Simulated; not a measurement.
Crystal: Zr2CN.

```xyz
4
Lattice="1.6450 0.9497 5.3726 -1.6450 0.9497 5.3726 0.0000 -1.8995 5.3726" Properties=species:S:1:pos:R:3 pbc="T T T"
Zr    0.0000    0.0000    4.0445
Zr    0.0000    0.0000   12.0734
N     0.0000    0.0000    8.0589
C     0.0000    0.0000    0.0000
```

The cell comes from a database or a generator and needn't be the stable form of this composition.

Base run:

- Program: an electronic-structure code
- Functional: PBEsol
- Potentials or basis: all-electron LAPW, non-relativistic
- Cutoff: 252 eV
- Density cutoff: 1010 eV
- Basis error allowed: 0.002 eV/atom
- k mesh: 9 × 9 × 9
- Occupations: fermi-dirac, width 0.05 eV
- Spin: no spin polarisation

Its results: pressure -4.3 GPa; largest force 0.173 eV/Å.

Q: The run is repeated on the same cell with these changes: functional from PBEsol to r2SCAN; potentials or basis from all-electron LAPW, non-relativistic to all-electron LAPW, scalar-relativistic. What comes out?

A: Pressure -0.2 GPa; largest force 0.011 eV/Å.

Caveats: relativity is left out, which matters for the heavier elements (some runs).

Not every run made on this cell is shown here.

Wall-clock times with 4 atoms in the input: PBEsol band structure, 29 s; r2SCAN band structure, 30 s. They ran on 2 threads of Arm Neoverse V2. The times give a sense of scale, and aren't a controlled comparison. The hosts were shared, so the times are rough. The program was a development build.
